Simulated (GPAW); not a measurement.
The system is GaAs.

```
As Ga
1.0
     0.00000    2.82685    2.82685
     2.82685    0.00000    2.82685
     2.82685    2.82685    0.00000
As Ga
1 1
Direct
  0.75000 0.75000 0.75000
  0.00000 0.00000 0.00000
```

* Program: GPAW 26.7.0
* Task: relaxation of cell and atoms
* Functional: PBE
* Potentials or basis: GPAW PAW data sets (gpaw-data 1.2.1)
* Cutoff: 600 eV
* Basis: pw
* k mesh: 8 × 8 × 8
* Occupations: fermi-dirac, width 0.05 eV
* Spin: no spin polarisation

At the start: pressure 4.3 GPa; volume 22.59 Å³/atom.

Q: How do energy, volume and symmetry change on relaxing?

A: Over 4 steps the energy falls by 17.8 meV/atom and the volume is 23.99 Å³/atom (+6.2 %); space group F-43m (No. 216, to 0.05 Å).

Step by step:
```csv
step,energy change (eV),largest force (eV/Å),pressure (GPa),volume (Å³)
1,0.0000,0.0000,4.33,45.18
2,-0.0142,0.0000,3.28,45.77
3,-0.0355,0.0000,0.25,47.80
4,-0.0357,0.0000,0.02,47.98
```

Final structure:
```
As Ga
1.0
     0.00000    2.88401    2.88401
     2.88401    0.00000    2.88401
     2.88401    2.88401    0.00000
As Ga
1 1
Direct
  0.75000 0.75000 0.75000
  0.00000 0.00000 0.00000
```

Caveat: the real-space grid changes only in steps as the cell moves.

The PBE cell relaxation behind this (2 atoms in its input) took 31 s on one thread of Arm Neoverse V2. The host was shared, so the time is rough.
